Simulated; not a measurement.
How fast does C move in ZrB2?

These are results of DFT PBE, scalar-relativistic, plane waves, PAW, not measurements. Settings: 420 eV cutoff, 4×4×3 k-mesh, Gaussian smearing of 0.10 eV, no spin polarisation.

Host crystal, relaxed:

```xyz
3
Lattice="3.1710 0.0000 0.0000 -1.5855 2.7461 0.0000 0.0000 0.0000 3.5422" Properties=species:S:1:pos:R:3 pbc="T T T"
Zr    0.0000    0.0000    0.0000
B     0.0000    1.8308    1.7711
B     1.5855    0.9154    1.7711
```

In a supercell of 24 host sites, interstitial C hops to an equivalent place, moving 1.59 Å. Climbing-image nudged elastic band at fixed cell; the order of the saddle wasn't checked, and the small cell leaves errors of about a tenth of an eV.

| image | path (Å) | E − E(0) (eV) |
| --- | --- | --- |
| 0 | 0.00 | 0.000 |
| 1 | 0.43 | 0.400 |
| 2 | 0.87 | 0.973 |
| 3 | 1.30 | 1.089 |
| 4 | 1.75 | 0.985 |
| 5 | 2.19 | 0.415 |
| 6 | 2.64 | 0.000 |

What are the barriers forward and back, and what attempt frequency does the shape suggest?

Forward 1.09 eV, back 1.09 eV, the ends being level. For a sinusoidal profile E_b sin²(πx/l), with the C atom alone moving, ν = (1/l)√(E_b/2m) = 1.3×10¹³ s⁻¹, within an order of magnitude of the customary 10¹³ s⁻¹; a true prefactor needs the vibrations at the minimum and at the saddle.

With ν = 10¹³ s⁻¹, give the forward jump rate along this one path, the wait 1/k for that jump, the diffusivity D ≈ l²k and the distance √(Dt) covered in an hour at 300, 600 and 1000 K, taking the host as solid throughout.

k = ν exp(−E_b/k_BT):
| T (K) | k (1/s) | wait (s) | D (cm²/s) | √(Dt) in 1 h (nm) |
| --- | --- | --- | --- | --- |
| 300 | 5.2×10⁻⁶ | 1.9×10⁵ | 1.3×10⁻²¹ | 0.022 |
| 600 | 7182 | 1.4×10⁻⁴ | 1.8×10⁻¹² | 806 |
| 1000 | 3.3×10⁷ | 3.1×10⁻⁸ | 8.2×10⁻⁹ | 5.4×10⁴ |

D = l²k holds for six equivalent jumps in three dimensions (z l²k/6) and is a scale otherwise. Long-range transport needs a connected net of such jumps, and traps slow it. D is that of an interstitial already there. An error of 0.1 eV in the barrier changes k by a factor of 48 at 300 K and 3.2 at 1000 K.

Cost: 1 run of about 75 core-minutes, on Arm Neoverse V2 (shared hosts).